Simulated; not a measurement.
# TiO2 (I4_1/amd): relaxation of cell and ions from a Python script

What cell does TiO2 (I4_1/amd) relax to? Aim: a relaxation of cell and ions, for TiO2 (I4_1/amd), run from a script.

Computed with an electronic-structure code through its Python package. Level of theory: DFT PBEsol, plane waves, PAW.

## Step 1: The system

It takes space group I4_1/amd (No. 141, tetragonal). The conventional cell has a = 3.784 Å, b = 3.784 Å, c = 9.515 Å, α = 90.00°, β = 90.00°, γ = 90.00°. Ti (site symmetry -4m2) is surrounded by 6 O at 1.93 to 1.98 Å. O (site symmetry 2mm) is surrounded by 3 Ti at 1.93 to 1.98 Å.

No structure file is read: the coordinates are typed or built in the script.

## Step 2: Script

vcrelax.py

```python
import dft as az
import matplotlib.pyplot as plt
import numpy as np
import pandas as pd

def edges_and_angles(cell):
    cell = np.asarray(cell)
    a, b, c = np.linalg.norm(cell, axis=1)
    cosines = cell[1] @ cell[2] / (b * c), cell[0] @ cell[2] / (a * c), cell[0] @ cell[1] / (a * b)
    return (a, b, c, *np.degrees(np.arccos(cosines)))

tio2 = (
    az.Lattice.of((-1.8921, 1.8921, 4.7573), (1.8921, -1.8921, 4.7573), (1.8921, 1.8921, -4.7573))
    .atom("Ti", (0.0, 0.0, 0.0))
    .atom("Ti", (0.75, 0.25, 0.5))
    .atom("O", (0.2081, 0.2081, 0.0))
    .atom("O", (0.9581, 0.4581, 0.5))
    .atom("O", (0.5419, 0.0419, 0.5))
    .atom("O", (0.7919, 0.7919, 0.0))
)

model = (
    tio2.calculation()
    .functional(az.Functional.PBESOL)
    .pseudopotentials("paw")
    .kpoints(8, 8, 8, center="gamma")
    .occupations(az.OccupationsMethod.FIXED)
    .relax(force_tolerance=0.005, cell=True)
    .bader_charges()
)
steps = []


def follow(event):
    if event["event"] != "relax_step":
        return
    row = event["data"]
    steps.append(row)
    print(f"step {row['step']:3d}  E = {row['lagrangian_ev']:.5f} eV  largest force component = {row['allowed_force_max_ev_ang']:.4f} eV/A  P = {row['pressure_gpa']:.3f} GPa")


out = model.session().plan(threads=1).execute(on_event=follow)
report = out.report

first, last = steps[0], steps[-1]
symbols = [site.symbol for site in out.lattice.sites]
print(f"energy gained {first['lagrangian_ev'] - last['lagrangian_ev']:.4f} eV in {len(steps) - 1} steps")
for label, vectors in (("before", first["cell_ang"]), ("after", out.lattice.cell_ang)):
    print(label, "a b c (A) {:.4f} {:.4f} {:.4f}  angles {:.2f} {:.2f} {:.2f}".format(*edges_and_angles(vectors)), f" V = {abs(np.linalg.det(vectors)):.3f} A^3")
print("final stress xx yy zz (GPa, compression positive):", np.round(np.diag(report["stress_gpa"]), 3) + 0.0)

fig, (top, bottom) = plt.subplots(2, 1, sharex=True, figsize=(4.5, 4))
top.plot([s["lagrangian_ev"] - last["lagrangian_ev"] for s in steps], "o-")
top.set_ylabel("E - E(final) (eV)")
bottom.semilogy([max(s["allowed_force_max_ev_ang"], 1e-6) for s in steps], "s-")
bottom.set(xlabel="step", ylabel="largest force (eV/A)")
fig.tight_layout()
fig.savefig("relax.png", dpi=100)

print("relaxed fractional positions")
for site in out.lattice.sites:
    print(f"  {site.symbol:2s}", " ".join(f"{v % 1:8.5f}" for v in np.round(site.position_frac, 5)))

n_atoms = len(report["lattice"]["sites"])
print("F =", round(report["free_energy_ev"], 4), "eV for", n_atoms, "atoms")
print("E(sigma -> 0) =", round(report["energy_sigma0_ev"], 4), "eV, TS =", round(report["entropy_ts_ev"], 5), "eV")
print("closed by", report["closed_by"], "after", report["n_iterations"], "iterations")

basins = out.bader_charges()
frame = pd.DataFrame([(a.symbol, a.partial_charge_e, a.basin.volume_ang3) for a in basins.atoms], columns=["atom", "charge (e)", "volume (A^3)"])
print(frame.round(3).to_string())
print("sum of charges", round(frame["charge (e)"].sum(), 4), " sum of volumes", round(frame["volume (A^3)"].sum(), 3))
```

## Step 3: What the engine is handed

The engine receives this input:

```yaml
crystal:
  lattice:
    - [-1.8921, 1.8921, 4.7573]
    - [1.8921, -1.8921, 4.7573]
    - [1.8921, 1.8921, -4.7573]
  atoms:
    - { symbol: Ti, position: [0.0, 0.0, 0.0] }
    - { symbol: Ti, position: [0.75, 0.25, 0.5] }
    - { symbol: O, position: [0.2081, 0.2081, 0.0] }
    - { symbol: O, position: [0.9581, 0.4581, 0.5] }
    - { symbol: O, position: [0.5419, 0.0419, 0.5] }
    - { symbol: O, position: [0.7919, 0.7919, 0.0] }
kpoints:
  mp_grid:
    grid: [8, 8, 8]
    shift: [0.0, 0.0, 0.0]
hamiltonian:
  xc: pbesol
  pseudopotentials:
    kind: paw
scf:
  occupations:
    method: fixed
relax:
  f_tol: 0.005
  cell: {}
output:
  bader: true
```

## Step 4: The run

Started as:

```sh
$ python vcrelax.py
```

**Question.** What results will this script give? Wanted: free energy; Bader charges; moves of the relaxation; energy gained; last largest force component; relaxed conventional cell; space group at the end.

As calculated:

| quantity | value |
| --- | --- |
| free energy | -7199.7333 eV (-1199.9556 eV/atom) |
| Bader charges | Ti +2.26, O -1.13 e |
| moves of the relaxation | 5 |
| energy gained (ahead of the last change of basis) | 0.3 meV/atom |
| last largest force component | 0.0001 eV/Å |
| relaxed conventional cell | a = 3.770 Å, b = 3.770 Å, c = 9.552 Å, α = 90.00°, β = 90.00°, γ = 90.00° |
| space group at the end | I4_1/amd |

What this shows: A measured lattice constant a of TiO2 is 3.7842 Å (a printed reference work, textbook); the calculated 3.770 Å misses it by -0.4 %. A measured lattice constant c of TiO2 is 9.5146 Å (a printed reference work, textbook); the calculated 9.552 Å misses it by +0.4 %. That is the cell relaxed with PBEsol, without thermal expansion or zero-point motion. Over 5 moves the cell shrank by 0.4 % in volume, and the space group stayed I4_1/amd. By Bader's charges (2.3 e at most) the bonding is polar. Caveats:
- No spin polarisation was allowed.
- Energies along a relaxation are free energies. Rows at an unchanged volume are solved on a plane-wave basis chosen afresh for that cell, so the energy jumps there and such rows are no steps of the walk.
- Bader volumes count only the part of each basin above a small density, so their sum can fall short of the cell.
- Edges and angles that the script prints are those of the cell as typed, here a primitive one.

**Sources of the measured values.**

**Q: What are the cell and the bond lengths?**

A: Anatase is tetragonal, space group I4₁/amd, with compiled cell edges a = 3.7842 Å and c = 9.5146 Å [6]. A compiled EXAFS result, taken at the Ti K edge, puts the six nearest oxygens at an average of 1.97 Å from titanium [7]; the shell in fact consists of four shorter and two slightly longer bonds. The handbook density of 3.84 g/cm³ [8] is a little over 1% below what this cell implies for stoichiometric TiO₂. The density therefore suits a rough check only.

**Q: Where does direct optical absorption set in?**

A: Ellipsometry at 20 K on an undoped single crystal shows a sharp peak at 3.79 eV for light polarized perpendicular to c, with an Urbach tail below it, and a broader feature at 4.61 eV [5]. For light polarized along c the peak is at 4.13 eV [5]. The 3.79 and 4.13 eV peaks stay in place in a crystal n-doped to 2 × 10¹⁹ cm⁻³ [5]. The source reports strongly bound excitons in anatase [5], so the 3.79 eV peak is not the direct quasiparticle gap, which lies higher by roughly 0.2 eV. The smallest gap is indirect and lies below the peak.

**Q: Where are the Raman lines?**

A: In a commercial powder with crystallites of about 200 nm, excited at 514.5 nm, the Eg modes are at 143.0 (at 298 K), 197.8 and 638.4 cm⁻¹, and the lower B1g mode is at 394.8 cm⁻¹, all at room temperature and within ±0.6 cm⁻¹ [2]. A single position, 516.1 cm⁻¹, is given for both A1g and the upper B1g mode [2], so it cannot test the splitting between them.

**Q: How do the infrared modes respond to strain?**

A: Single-crystal values quoted from earlier work put the two transverse Eu modes at 262.0 and 435 cm⁻¹, and the A2u mode at 367 cm⁻¹ [9]. Epitaxial films on (110) NdGaO₃, stretched in the plane and compressed along c, have lower Eu frequencies at room temperature. In a 20 nm film strained by 1.67% along a and 1.44% along b, the lower mode is at 242.7 or 244.6 cm⁻¹, depending on polarization, and the upper one at 425.8 or 424.9 cm⁻¹ [9]. In films of 80 and 100 nm, with strains of 0.8% or less, the lower mode lies between 252.8 and 257.3 cm⁻¹ [9]. The source regards the shifts in these two films as equal within error, and argues from the small Eu shifts that a dramatic softening of the A2u mode is unlikely [9].

**Q: What is its thermochemistry at room temperature?**

A: Compiled values give an enthalpy of formation from the elements of −224.6 kcal/mol at 298.15 K [1], a standard entropy of 49.9 J/(mol K) at 298 K [3] and a heat capacity Cp of 55.3 J/(mol K) at 298.15 K [4]. The enthalpy is too coarse a test for the energy difference between anatase and rutile, which is only a few kJ/mol.

Sources

[1] a printed reference work, on thermochemical properties of inorganic elements and compounds
[2] "Contactless Temperature Sensing at the Microscale Based on Titanium Dioxide Raman Thermometry" (2021, doi:10.3390/bios11040102)
[3] a printed reference work, on thermochemistry of titanium hydride, halides, oxides, carbide, nitride
[4] a printed reference work, on heat capacities of inorganic compounds
[5] "Strongly bound excitons in anatase TiO2 single crystals and nanoparticles" (2016, arXiv:1601.01244)
[6] a printed reference work, on octahedral connectivity and titanium dioxide polymorph structures
[7] a printed reference work, on structure of silica sonogels and aerogels
[8] a printed reference work, on physical properties and thermochemistry of common oxides
[9] "No clear evidence of ferroelectric order in tensile-strained anatase-TiO2 thin films grown on (110) NdGaO3 substrates" (2016, arXiv:1602.02571)

From a printed reference work, textbook, for a bulk crystal of TiO2: lattice constant a 3.7842 Å; lattice constant c 9.5146 Å.

Cost: of two timed runs behind this (inputs of 6 atoms), the shorter took 88 s of wall time and the longer 89 s, on one thread of Arm Neoverse V1. The hosts were shared, so the times are rough. The program was a development build.
